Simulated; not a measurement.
# MoSe2 (P6_3/mmc): further runs

One crystal, MoSe2, is run at these levels: PBE+D3(BJ), PBE+D4; tasks: relaxation of cell and atoms.

Program: an electronic-structure code. These are calculated values, not measurements. Logs are shortened: lines on timing, memory, paths and dates and some standing lists are left out, and cuts for length are marked.

### 1 The crystal as given

Symmetry: P6_3/mmc, No. 194, hexagonal system. The conventional cell has a = 3.288 Å, b = 3.288 Å, c = 12.900 Å, α = 90.00°, β = 90.00°, γ = 120.00°. Mo (site symmetry -6m2) is surrounded by 6 Se at 2.49 Å. Se (site symmetry 3m) is surrounded by 3 Mo at 2.49 Å.

### 2 Relaxation of cell and atoms, PBE+D3(BJ)

File input.yaml:

```yaml
crystal:
  lattice:
    - [3.288, 0.0, 0.0]
    - [-1.644, 2.8474915276, 0.0]
    - [0.0, 0.0, 12.9]
  atoms:
    - { symbol: Mo, position: [0.6666666667, 0.3333333333, 0.75] }
    - { symbol: Mo, position: [0.3333333333, 0.6666666667, 0.25] }
    - { symbol: Se, position: [0.6666666667, 0.3333333333, 0.375] }
    - { symbol: Se, position: [0.3333333333, 0.6666666667, 0.875] }
    - { symbol: Se, position: [0.6666666667, 0.3333333333, 0.125] }
    - { symbol: Se, position: [0.3333333333, 0.6666666667, 0.625] }
hamiltonian:
  xc: pbe
  pseudopotentials: { kind: paw }
  dispersion: d3bj
kpoints:
  mp_grid: { grid: [9, 9, 2] }
scf:
  occupations: { method: fermi_dirac, width: 0.05 }
output:
  forces: true
  stress: true
relax:
  f_tol: 0.01
  max_steps: 40
  cell: { stress_tol: 0.05 }
```

Potentials or basis: built-in PAW.

Started as:

```bash
> dft run input.yaml --threads 2 --pin off --max-ram 5632MiB --backend cpu --events-out ev --progress --plain --runs-dir out
```

Log:

```text
Warning: RAYON_NUM_THREADS=2 ignored (pool sized by the plan → 2); use --threads N
Engine: dft, x86_64-unknown-linux-gnu
Pseudopotentials: kind: paw
Pseudopotential: Mo, paw, valence charge 14, recommended cutoff 420 eV (normal), Mo.paw
Pseudopotential: Se, paw, valence charge 16, recommended cutoff 420 eV (normal), Se.paw
Functional definition: PBE
  parameter kappa = 0.804
  parameter beta = 0.06672455060314922
  exchange = pbe_x(kappa = kappa, mu = beta*pi^2/3)
  correlation = pbe_c(beta = beta)
Crystal: 6 atoms, lattice volume = 120.777 Å³
Basis set: ecut = 420 eV, 2395 PW (Γ), exchange–correlation on 48×48×180 points (8 copies of the dense FFT grid, shifted against one another)
Bands: 56, of which v1, the nominal top of the filled ones, is band 46 counted from 1 (45 counted from 0)
Symmetry: 24 space group operations
Space group: P63/mmc (ITA 194), of the structure as read, at distance tolerance 4.9e-5 Å
k-points: 24 of 162
Non-local potential: Mo, projectors of the file, l = 0: 3, l = 1: 2, l = 2: 2, l = 3: 1
Non-local potential: Se, projectors of the file, l = 0: 2, l = 1: 2, l = 2: 3, l = 3: 1
PAW form: soft (Blöchl's): semilocal exchange-correlation on the pseudo side does not see the compensation charge
PAW one-centre angular grid: Mo, 590 points (default); XC on 64 Gauss nodes
PAW one-centre angular grid: Se, 590 points (default); XC on 64 Gauss nodes
Initial density: superposition of atomic densities (neutral atoms: chi_scale 0, normalization atom), corrected by the library's trained network
Initial wavefunctions: pseudopotential atomic-orbital guess
Functional: x = pbe(κ = 0.804, μ = 0.2195149727645171), c = pbe(β = 0.06672455060314922)
SCF iter   1: F=—  HF=-31795.024896 eV  |F-HF|=—  |Δ(HF+E_count)|=         —  Δρ=4.89e-3  dr2=7.80e-3  ethr=1.77e-3  ⟨swp⟩=6.3  Hψ=4744  notcnv=0
preconditioner: auto → Resta (q_TF=auto, 2.607 Å⁻¹)  ε∞=6.3  [insulator: Δε(μ)=0.895 eV  Ē_g=8.801 eV  σ=0.050 eV  W_gap=1.00  n_scr=40 (ndim 8)  ℏωp=20.3 eV  f_vac=0.059  D(μ)=0.00/eV (n_scr^D=0)  ε∞_Penn≈6.3]
SCF iter   2: F=—  HF=-31795.033872 eV  |F-HF|=—  |Δ(HF+E_count)|=   8.98e-3  Δρ=2.81e-3  dr2=2.43e-3  ethr=8.47e-6  ⟨swp⟩=2.0  Hψ=2059  notcnv=0  defer=11
SCF iter   3: F=—  HF=-31795.037922 eV  |F-HF|=—  |Δ(HF+E_count)|=   4.05e-3  Δρ=9.62e-4  dr2=1.73e-3  ethr=2.65e-6  ⟨swp⟩=2.2  Hψ=1827  notcnv=0  defer=11
SCF iter   4: F=—  HF=-31795.037915 eV  |F-HF|=—  |Δ(HF+E_count)|=   7.36e-6  Δρ=1.13e-4  dr2=9.19e-6  ethr=1.88e-6  ⟨swp⟩=2.2  Hψ=1611  notcnv=0  defer=11
SCF iter   5: F=—  HF=-31795.037905 eV  |F-HF|=—  |Δ(HF+E_count)|=   1.01e-5  Δρ=3.56e-5  dr2=1.69e-6  ethr=9.99e-9  ⟨swp⟩=2.1  Hψ=2316  notcnv=0  defer=11
SCF iter   6: F=—  HF=-31795.037906 eV  |F-HF|=—  |Δ(HF+E_count)|=   1.34e-6  Δρ=9.31e-6  dr2=2.74e-7  ethr=1.84e-9  ⟨swp⟩=2.0  Hψ=1720  notcnv=0  defer=11
SCF iter   7: F=-31795.037906 eV  HF=-31795.037906 eV  |F-HF|=2.46e-8  |Δ(HF+E_count)|=   1.02e-7  Δρ=3.04e-6  dr2=2.34e-8  ethr=1.09e-10  ⟨swp⟩=4.1  Hψ=4743  notcnv=0
SCF 1 converged in 7 iterations: F = -31795.037906 eV  dr2 = 2.34e-8
relax step   1: F+E_penalty+E_count = -31795.03790610 eV  Δ(F+E_penalty+E_count) = +0.000e0 eV  max|allowed force component| = 1.101e0 eV/Å  Δτ_max = 0.0000 Å  P = +4.250 GPa  Ω = 120.777 Å³  (7 SCF iters, dr2 threshold 1.00e-7 eV, accepted)
Crystal: 6 atoms, lattice volume = 112.111 Å³
Basis set: ecut = 420 eV, 2263 PW (Γ), exchange–correlation on 48×48×180 points (8 copies of the dense FFT grid, shifted against one another)
Initial density: handed on by an earlier stage of this run
Initial wavefunctions: those handed on with the density
iter 1 solved again at ethr=4.24e-4 eV; its pass at ethr=3.10e-3 eV (dr2=3.90e-1 eV) is discarded
SCF iter   1: F=—  HF=-31794.988833 eV  |F-HF|=—  |Δ(HF+E_count)|=         —  Δρ=1.43e-2  dr2=3.93e-1  ethr=4.24e-4  ⟨swp⟩=1.1  Hψ=5853  notcnv=0
preconditioner: auto → Resta (q_TF=auto, 2.640 Å⁻¹)  ε∞=7.0  [insulator: Δε(μ)=0.688 eV  Ē_g=8.611 eV  σ=0.050 eV  W_gap=1.00  n_scr=40 (ndim 8)  ℏωp=21.0 eV  f_vac=0.007  D(μ)=0.00/eV (n_scr^D=0)  ε∞_Penn≈7.0]
SCF iter   2: F=—  HF=-31794.917521 eV  |F-HF|=—  |Δ(HF+E_count)|=   7.13e-2  Δρ=7.49e-3  dr2=9.75e-2  ethr=4.24e-4  ⟨swp⟩=2.0  Hψ=1618  notcnv=0
SCF iter   3: F=—  HF=-31794.897087 eV  |F-HF|=—  |Δ(HF+E_count)|=   2.04e-2  Δρ=1.65e-3  dr2=3.07e-3  ethr=1.06e-4  ⟨swp⟩=2.2  Hψ=1926  notcnv=0
SCF iter   4: F=—  HF=-31794.897210 eV  |F-HF|=—  |Δ(HF+E_count)|=   1.23e-4  Δρ=5.04e-4  dr2=4.45e-4  ethr=3.34e-6  ⟨swp⟩=2.0  Hψ=2393  notcnv=0
[... 29 lines left out ...]
SCF iter   4: F=—  HF=-31795.173856 eV  |F-HF|=—  |Δ(HF+E_count)|=   2.60e-6  Δρ=3.31e-5  dr2=1.84e-6  ethr=3.31e-8  ⟨swp⟩=2.0  Hψ=1654  notcnv=0
SCF iter   5: F=-31795.173856 eV  HF=-31795.173856 eV  |F-HF|=2.42e-7  |Δ(HF+E_count)|=   4.94e-7  Δρ=1.58e-5  dr2=4.17e-7  ethr=6.52e-10  ⟨swp⟩=4.0  Hψ=4696  notcnv=0
SCF 4 converged in 5 iterations: F = -31795.173856 eV  dr2 = 4.17e-7
relax step   4: F+E_penalty+E_count = -31795.17385627 eV  Δ(F+E_penalty+E_count) = -1.509e-3 eV  max|allowed force component| = 5.932e-3 eV/Å  Δτ_max = 0.0012 Å  P = -0.028 GPa  Ω = 118.334 Å³  energy of the carried Pulay correction = +3.441e-4 eV  (5 SCF iters, dr2 threshold 6.00e-7 eV, accepted)
Crystal: 6 atoms, lattice volume = 118.440 Å³
iter 1 solved again at ethr=4.69e-8 eV; its pass at ethr=3.10e-3 eV (dr2=4.32e-5 eV) is discarded
SCF iter   1: F=—  HF=-31795.173885 eV  |F-HF|=—  |Δ(HF+E_count)|=         —  Δρ=2.02e-4  dr2=3.74e-5  ethr=4.69e-8  ⟨swp⟩=3.0  Hψ=6032  notcnv=0
preconditioner: auto → Resta (q_TF=auto, 2.616 Å⁻¹)  ε∞=6.6  [insulator: Δε(μ)=0.854 eV  Ē_g=8.639 eV  σ=0.050 eV  W_gap=1.00  n_scr=40 (ndim 8)  ℏωp=20.5 eV  f_vac=0.028  D(μ)=0.00/eV (n_scr^D=0)  ε∞_Penn≈6.6]
SCF iter   2: F=—  HF=-31795.173878 eV  |F-HF|=—  |Δ(HF+E_count)|=   6.51e-6  Δρ=1.04e-4  dr2=9.95e-6  ethr=4.06e-8  ⟨swp⟩=2.0  Hψ=1690  notcnv=0
SCF iter   3: F=—  HF=-31795.173875 eV  |F-HF|=—  |Δ(HF+E_count)|=   3.22e-6  Δρ=4.63e-5  dr2=4.49e-6  ethr=1.08e-8  ⟨swp⟩=3.0  Hψ=2425  notcnv=0
SCF iter   4: F=—  HF=-31795.173875 eV  |F-HF|=—  |Δ(HF+E_count)|=   3.92e-7  Δρ=1.33e-5  dr2=1.79e-7  ethr=4.88e-9  ⟨swp⟩=2.2  Hψ=1539  notcnv=0
SCF iter   5: F=—  HF=-31795.173875 eV  |F-HF|=—  |Δ(HF+E_count)|=   5.08e-8  Δρ=2.16e-6  dr2=1.18e-8  ethr=1.94e-10  ⟨swp⟩=2.0  Hψ=1761  notcnv=0
SCF iter   6: F=-31795.173875 eV  HF=-31795.173875 eV  |F-HF|=9.86e-10  |Δ(HF+E_count)|=   4.59e-9  Δρ=1.16e-6  dr2=3.60e-9  ethr=7.34e-12  ⟨swp⟩=4.0  Hψ=4697  notcnv=0
SCF 5 converged in 6 iterations: F = -31795.173875 eV  dr2 = 3.60e-9
relax step   5: F+E_penalty+E_count = -31795.17387529 eV  Δ(F+E_penalty+E_count) = -1.901e-5 eV  max|allowed force component| = 1.905e-3 eV/Å  Δτ_max = 0.0023 Å  P = +0.007 GPa  Ω = 118.440 Å³  energy of the carried Pulay correction = +3.290e-4 eV  (6 SCF iters, dr2 threshold 6.76e-9 eV, accepted)
Initial wavefunctions: pseudopotential atomic-orbital guess (no wavefunctions were taken with the density)
iter 1 solved again at ethr=6.08e-8 eV; its pass at ethr=3.10e-3 eV (dr2=5.59e-5 eV) is discarded
SCF iter   1: F=—  HF=-31795.173539 eV  |F-HF|=—  |Δ(HF+E_count)|=         —  Δρ=2.85e-5  dr2=1.52e-7  ethr=6.08e-8  ⟨swp⟩=3.6  Hψ=8373  notcnv=0
preconditioner: auto → Resta (q_TF=auto, 2.616 Å⁻¹)  ε∞=6.6  [insulator: Δε(μ)=0.854 eV  Ē_g=8.640 eV  σ=0.050 eV  W_gap=1.00  n_scr=40 (ndim 8)  ℏωp=20.5 eV  f_vac=0.029  D(μ)=0.00/eV (n_scr^D=0)  ε∞_Penn≈6.6]
SCF iter   2: F=—  HF=-31795.173540 eV  |F-HF|=—  |Δ(HF+E_count)|=   1.30e-6  Δρ=1.51e-5  dr2=4.49e-8  ethr=1.65e-10  ⟨swp⟩=2.0  Hψ=2443  notcnv=0
SCF iter   3: F=—  HF=-31795.173540 eV  |F-HF|=—  |Δ(HF+E_count)|=   2.56e-8  Δρ=4.33e-6  dr2=8.35e-9  ethr=4.88e-11  ⟨swp⟩=2.1  Hψ=2137  notcnv=0
SCF iter   4: F=—  HF=-31795.173540 eV  |F-HF|=—  |Δ(HF+E_count)|=   1.81e-9  Δρ=1.16e-6  dr2=2.51e-9  ethr=9.07e-12  ⟨swp⟩=2.2  Hψ=1799  notcnv=0
SCF iter   5: F=—  HF=-31795.173540 eV  |F-HF|=—  |Δ(HF+E_count)|=  1.09e-10  Δρ=3.53e-7  dr2=1.36e-10  ethr=2.73e-12  ⟨swp⟩=2.0  Hψ=1423  notcnv=0
SCF iter   6: F=-31795.173540 eV  HF=-31795.173540 eV  |F-HF|=1.82e-11  |Δ(HF+E_count)|=  6.91e-11  Δρ=7.87e-8  dr2=1.53e-11  ethr=1.00e-12  ⟨swp⟩=4.0  Hψ=4665  notcnv=0
SCF 6 converged in 6 iterations: F = -31795.173540 eV  dr2 = 1.53e-11
relax step   6: F+E_penalty+E_count = -31795.17354025 eV  Δ(F+E_penalty+E_count) = +3.350e-4 eV  max|allowed force component| = 1.951e-3 eV/Å  Δτ_max = 0.0000 Å  P = +0.008 GPa  Ω = 118.440 Å³  stress off target by 1.31e-2 GPa  SCF on the basis re-selected at this cell (its energy is not comparable with the rows above)  (6 SCF iters)
basis re-selected at this cell: Δ(F+E_penalty+E_count) = +3.350e-4 eV, ΔP = +0.001 GPa vs the last step (what re-selecting the basis moved, of the pressure what is left beyond the Pulay correction that the steps carried, after the strain that the cell walked since its last selection, with what the two solves' SCF thresholds leave and, on support functions, any second-order correction that the steps lacked; it is no measure of the basis error at this ecutwfc). This SCF's stress stands 1.31e-2 GPa from its target on what of the cell is left free (relax.cell.stress_tol is 5.00e-2 GPa) and its largest allowed force component is 1.95e-3 eV/Å (relax.f_tol is 1.00e-2 eV/Å): within both
SCF converged after 6 iterations
Free energy (F): -31795.173540 eV
Harris-Foulkes:  -31795.173540 eV  (|F-HF|=1.82e-11)
Internal energy: -31795.173531 eV  (E = F + TS)
E sigma→0 (E₀):  -31795.173535 eV
Entropy (-TS):   -0.000010 eV (-0.002 meV/atom)
Fermi energy:    13.204673 eV
--- Per-component energies (eV) ---
  E_band       = -1593.064796
  E_kinetic    = 1360.833556
  E_local      = -11461.953317  (includes V_loc(G=0)·N_el)
  E_nonlocal   = -2095.728467
  E_hartree    = 5435.720780
  E_xc         = -786.645938
  E_vxc        = -854.666262  (∫ρ·V_xc dr)
  E_paw        = -14048.311669  (= ΣΔE_a)
  E_vpaw       = 587.010223  (= ΣTr[D̂ρ^β])
  E_aug_tail   = -0.002279  (compensation charges beyond the density's cutoff)
  E_ewald      = -10196.211177
  E_disp       = -2.875021  (pairwise vdW)
  E_smearing   = -0.000010  (= −TS)
  E_closure    = -0.000000  (closes the sum)
  Σ components = -31795.173540   (vs F -31795.173540, Δ=0.00e0)
--- Forces (eV/Å), atoms counted from 1 ---
  atom   1  Mo     0.00000000     0.00000000    -0.00000000
  atom   2  Mo    -0.00000000    -0.00000000     0.00000000
  atom   3  Se     0.00000000    -0.00000000     0.00195108
  atom   4  Se     0.00000000     0.00000000     0.00195108
  atom   5  Se     0.00000000    -0.00000000    -0.00195108
  atom   6  Se    -0.00000000     0.00000000    -0.00195108
  max |Σ_I F_I| component: 9.25e-18 eV/Å
--- Stress (GPa, compression-positive) ---
        0.013144       0.000000      -0.000000
        0.000000       0.013144       0.000000
       -0.000000       0.000000      -0.003034
  P = ⅓ Tr σ = 0.0078 GPa (0.078 kbar)
--- Relaxed structure (5 steps of the walk, 4 accepted, 1 SCFs on fresh bases) ---
  F+E_penalty+E_count = -31795.17354025 eV   max|allowed force component| = 1.951e-3 eV/Å   (the final SCF, on the basis selected at the relaxed cell)
  cell:  # Å, volume = 118.4400 Å³
    - [3.276875692180556, 6.832448536779845e-34, -6.405420503231103e-34]
    - [-1.638437846090278, 2.8378575944720783, 6.139903753462932e-35]
    - [-1.507845337450886e-33, -1.0052302249672573e-33, 12.736431963100658]
  atoms:
    - { symbol: Mo, position: [0.6666666666666665, 0.3333333333333333, 0.75] }
    - { symbol: Mo, position: [0.3333333333333333, 0.6666666666666666, 0.25] }
    - { symbol: Se, position: [0.6666666666666665, 0.3333333333333333, 0.38143696102711216] }
    - { symbol: Se, position: [0.3333333333333333, 0.6666666666666666, 0.8814369610271122] }
    - { symbol: Se, position: [0.6666666666666665, 0.3333333333333333, 0.11856303897288784] }
    - { symbol: Se, position: [0.3333333333333333, 0.6666666666666666, 0.6185630389728878] }
```

It took 61 s on 2 threads of Intel Xeon at 2.50GHz (Skylake/Cascade Lake), shared host; peak memory 0.52 GiB.

Results:

* Free energy: -31795.1735 eV
* Relaxed volume: 19.74 Å³/atom
* Relaxed cell: a = 3.277 Å, b = 3.277 Å, c = 12.736 Å, α = 90.00°, β = 90.00°, γ = 120.00°
* Space group after relaxing (to 0.05 Å): P6_3/mmc (No. 194)
* Energy gained by relaxing: 22.6 meV/atom
* Ionic steps: 5
* Pressure after relaxing: 0.0 GPa
* Band gap on the k mesh: 0.85 eV

The path:
| step | energy change (eV) | largest force (eV/Å) | volume (Å³) |
| --- | --- | --- | --- |
| 1 | 0.0000 | 1.1014 | 120.78 |
| 2 | -0.1344 | 0.0946 | 118.98 |
| 3 | -0.1359 | 0.0059 | 118.33 |
| 4 | -0.1360 | 0.0019 | 118.44 |
| 5 | -0.1356 | 0.0020 | 118.44 |

Final structure:
```xyz
6
Lattice="3.2769 0.0000 0.0000 -1.6384 2.8379 0.0000 0.0000 0.0000 12.7364" Properties=species:S:1:pos:R:3 pbc="T T T"
Mo    1.6384    0.9460    9.5523
Mo    0.0000    1.8919    3.1841
Se    1.6384    0.9460    4.8581
Se    0.0000    1.8919   11.2264
Se    1.6384    0.9460    1.5101
Se    0.0000    1.8919    7.8783
```

Caveat: odd divisions of the mesh miss points on the zone boundary, where band edges often lie, so the gap on the mesh can be too wide; the plane-wave basis is chosen anew once the cell has moved, so the energies of steps on either side of that aren't comparable. A k mesh can miss the band edges.

[end of part 1 of 2]
